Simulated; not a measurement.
The cell is COD entry 9008800, as deposited and not checked against the literature; nothing was relaxed.

A run of the program printed the following.

```
Ag: output.efg is read without spin–orbit coupling, which moves field gradients at and beside such atoms by some per cent and up to a factor of two; PAW files take it under magnetization.noncollinear and magnetization.spin_orbit
Engine: dft
Pseudopotentials: kind: paw
Pseudopotential: Zn, paw, valence charge 12, recommended cutoff 420 eV (normal)
Pseudopotential: Ag, paw, valence charge 19, recommended cutoff 420 eV (normal)
Functional definition: PBE
  parameter kappa = 0.804
  parameter beta = 0.06672455060314922
  exchange = pbe_x(kappa = kappa, mu = beta*pi^2/3)
  correlation = pbe_c(beta = beta)
Crystal: 2 atoms, lattice volume = 31.435 Å³
Basis set: ecut = 420 eV, 619 PW (Γ), exchange–correlation on 48×48×48 points (8 copies of the dense FFT grid, shifted against one another)
Bands: 20, of which v1, the nominal top of the filled ones, is band 16 counted from 1 (15 counted from 0)
Symmetry: 48 space group operations
Space group: Pm-3m (ITA 221), of the structure as read, at distance tolerance 3.2e-5 Å
k-points: 56 of 1000
Non-local potential: Zn, projectors of the file, l = 0: 2, l = 1: 2, l = 2: 3, l = 3: 1
Non-local potential: Ag, projectors of the file, l = 0: 3, l = 1: 2, l = 2: 2, l = 3: 1
PAW form: soft (Blöchl's): semilocal exchange-correlation on the pseudo side does not see the compensation charge
PAW one-centre angular grid: Zn, 590 points (default); XC on 64 Gauss nodes
PAW one-centre angular grid: Ag, 590 points (default); XC on 64 Gauss nodes
Initial density: superposition of atomic densities (neutral atoms: chi_scale 0, normalization atom), corrected by the library's trained network
Initial wavefunctions: pseudopotential atomic-orbital guess
Functional: x = pbe(κ = 0.804, μ = 0.2195149727645171), c = pbe(β = 0.06672455060314922)
SCF iter   1: F=—  HF=-10909.668036 eV  |F-HF|=—  |Δ(HF+E_count)|=         —  Δρ=1.11e-3  dr2=1.43e-4  ethr=1.77e-3  ⟨swp⟩=5.8  Hψ=4765  notcnv=0
preconditioner: auto → none  [insulator: Δε(μ)=0.115 eV  Ē_g=12.789 eV  σ=0.030 eV  W_gap=0.73  n_scr=6 (ndim 8)  ℏωp=31.8 eV  f_vac=0.000  D(μ)=0.80/eV (n_scr^D=6)  ε∞_Penn≈7.2]
SCF iter   2: F=—  HF=-10909.668844 eV  |F-HF|=—  |Δ(HF+E_count)|=   8.08e-4  Δρ=7.20e-4  dr2=4.61e-5  ethr=4.60e-7  ⟨swp⟩=2.3  Hψ=2451  notcnv=0
SCF iter   3: F=—  HF=-10909.668878 eV  |F-HF|=—  |Δ(HF+E_count)|=   3.43e-5  Δρ=2.42e-4  dr2=1.05e-5  ethr=1.49e-7  ⟨swp⟩=2.0  Hψ=1624  notcnv=0  defer=1
SCF iter   4: F=—  HF=-10909.668882 eV  |F-HF|=—  |Δ(HF+E_count)|=   3.28e-6  Δρ=6.08e-5  dr2=1.73e-6  ethr=3.40e-8  ⟨swp⟩=2.0  Hψ=1722  notcnv=0  defer=1
SCF iter   5: F=—  HF=-10909.668881 eV  |F-HF|=—  |Δ(HF+E_count)|=   4.74e-7  Δρ=2.60e-5  dr2=1.65e-7  ethr=5.56e-9  ⟨swp⟩=2.3  Hψ=1532  notcnv=0  defer=1
SCF iter   6: F=-10909.668881 eV  HF=-10909.668881 eV  |F-HF|=1.96e-9  |Δ(HF+E_count)|=   6.32e-8  Δρ=6.33e-6  dr2=6.71e-9  ethr=3.23e-10  ⟨swp⟩=4.8  Hψ=4121  notcnv=0
SCF 1 converged in 6 iterations: F = -10909.668881 eV  dr2 = 6.71e-9
  greatest PAW one-centre occupation: 1.000 electrons in one spin orbital (limit 2), on the Ag atom at site 1 (counted from 0), in its partial waves of l = 0
NSCF: frozen V_eff on 57 k-points
SCF converged after 6 iterations
Free energy (F): -10909.668881 eV
Harris-Foulkes:  -10909.668881 eV  (|F-HF|=1.96e-9)
Internal energy: -10909.666409 eV  (E = F + TS)
E sigma→0 (E₀):  -10909.667645 eV
Entropy (-TS):   -0.002473 eV (-1.236 meV/atom)
Fermi energy:    15.109430 eV
--- Per-component energies (eV) ---
  E_band       = -192.138450
  E_kinetic    = 658.141295
  E_local      = -3762.239087  (includes V_loc(G=0)·N_el)
  E_nonlocal   = 691.085066
  E_hartree    = 1656.574426
  E_xc         = -322.835807
  E_vxc        = -287.938675  (∫ρ·V_xc dr)
  E_paw        = -5727.410299  (= ΣΔE_a)
  E_vpaw       = -804.331333  (= ΣTr[D̂ρ^β])
  E_aug_tail   = -0.000062  (compensation charges beyond the density's cutoff)
  E_ewald      = -4102.981941
  E_smearing   = -0.002473  (= −TS)
  E_closure    = 0.000000  (closes the sum)
  Σ components = -10909.668881   (vs F -10909.668881, Δ=0.00e0)
--- Forces (eV/Å), atoms counted from 1 ---
  atom   1  Zn     0.00000000    -0.00000000     0.00000000
  atom   2  Ag    -0.00000000     0.00000000    -0.00000000
  max |Σ_I F_I| component: 3.62e-29 eV/Å
--- Stress (GPa, compression-positive) ---
        2.545785       0.000000       0.000000
        0.000000       2.545785       0.000000
        0.000000       0.000000       2.545785
  P = ⅓ Tr σ = 2.5458 GPa (25.458 kbar)
--- PAW observables at the nuclei: V_zz in 10²¹ V/m², potentials from the cell's mean, atoms counted from 1 ---
  atom   1  Zn V_zz =    +0.000000   η = 0.0000   by run symmetry: forbidden
            electrostatic potential = -3949.858889 V   contact ρ = 166611.347586 e/Å³
  atom   2  Ag V_zz =    +0.000000   η = 0.0000   by run symmetry: forbidden
            electrostatic potential = -7480.860506 V   contact ρ = 948422.227118 e/Å³
--- Band table (eV; the first three rows and the last of 56) ---
  k-point 0: bands = ["-77.6101", "-41.0636", "-41.0636", "-41.0636", "5.5875", "7.1386", "7.1386", "7.7306", "7.7306", "7.7306", "9.5837", "9.5837", "10.7235", "10.7235", "10.7235", "20.3795", "20.3795", "20.3795", "25.3465", "26.0750"]
  k-point 1: bands = ["-77.6099", "-41.0664", "-41.0634", "-41.0634", "5.7524", "7.1692", "7.1826", "7.7278", "7.7278", "7.7432", "9.5614", "9.6218", "10.6379", "10.6379", "10.7111", "19.1314", "20.6563", "20.6563", "25.6308", "26.0628"]
  k-point 2: bands = ["-77.6096", "-41.0739", "-41.0628", "-41.0628", "6.2305", "7.2528", "7.3024", "7.7211", "7.7211", "7.7767", "9.4997", "9.7248", "10.4242", "10.4242", "10.6781", "16.9494", "21.4433", "21.4433", "25.7998", "26.0278"]
  k-point 55: bands = ["-77.6057", "-41.0881", "-41.0881", "-41.0881", "7.4622", "7.4622", "7.4622", "8.0333", "8.0333", "8.8380", "8.8380", "8.8380", "11.1115", "11.1115", "16.7196", "19.1541", "19.1541", "19.1541", "19.7580", "19.7580"]
--- Löwdin populations: 2 sites ---
  site symbol       q [e]
     0     Zn     11.2333
     1     Ag     19.1015
  spilling = 0.021457 (of n_electrons = 31.000000)
--- Bader charges: 2 sites ---
  site symbol  charge [e]  shift [e]
     0     Zn      0.3008     0.0021
     1     Ag     -0.3008     0.0021
  estimated error of the sums over rays = 2.8e-4 e
```

The cell and starting positions:

```
CELL_PARAMETERS angstrom
3.15600 0.00000 0.00000
0.00000 3.15600 0.00000
0.00000 0.00000 3.15600
ATOMIC_POSITIONS crystal
Zn 0.50000 0.50000 0.50000
Ag 0.00000 0.00000 0.00000
```

Parts of the input that the log doesn't repeat:

```yaml
  band_path:
    path:
      - [0.0, 0.0, 0.0]
      - [0.0, 0.5, 0.0]
      - [0.5, 0.5, 0.0]
      - [0.0, 0.0, 0.0]
      - [0.5, 0.5, 0.5]
      - [0.0, 0.5, 0.0]
      - [0.5, 0.5, 0.5]
      - [0.5, 0.5, 0.0]
    npoints: 8
output:
  forces: true
  stress: true
  eigenvalues: true
  efg: { contact_densities: true }
  populations: true
  bader: true
  dos: { projected: true, de: 0.2, e_range: [-14, 8] }
```

Problem. Write the input that produced this log.

Solution. 
```yaml
crystal:
  lattice:
    - [3.156, 0.0, 0.0]
    - [0.0, 3.156, 0.0]
    - [0.0, 0.0, 3.156]
  atoms:
    - { symbol: Zn, position: [0.5, 0.5, 0.5] }
    - { symbol: Ag, position: [0.0, 0.0, 0.0] }
kpoints:
  mp_grid: { grid: [10, 10, 10] }
  band_path:
    path:
      - [0.0, 0.0, 0.0]
      - [0.0, 0.5, 0.0]
      - [0.5, 0.5, 0.0]
      - [0.0, 0.0, 0.0]
      - [0.5, 0.5, 0.5]
      - [0.0, 0.5, 0.0]
      - [0.5, 0.5, 0.5]
      - [0.5, 0.5, 0.0]
    npoints: 8
scf:
  occupations: { method: fermi_dirac, width: 0.03 }
hamiltonian:
  xc: pbe
  pseudopotentials: { kind: paw }
output:
  forces: true
  stress: true
  eigenvalues: true
  efg: { contact_densities: true }
  populations: true
  bader: true
  dos: { projected: true, de: 0.2, e_range: [-14, 8] }
```
This is the input that was run; digits and keys that the log doesn't show could differ in an equivalent one.

Time and hardware: the run behind this (2 atoms in its input) needed 13 s on one thread (processor not recorded). The program was a development build.
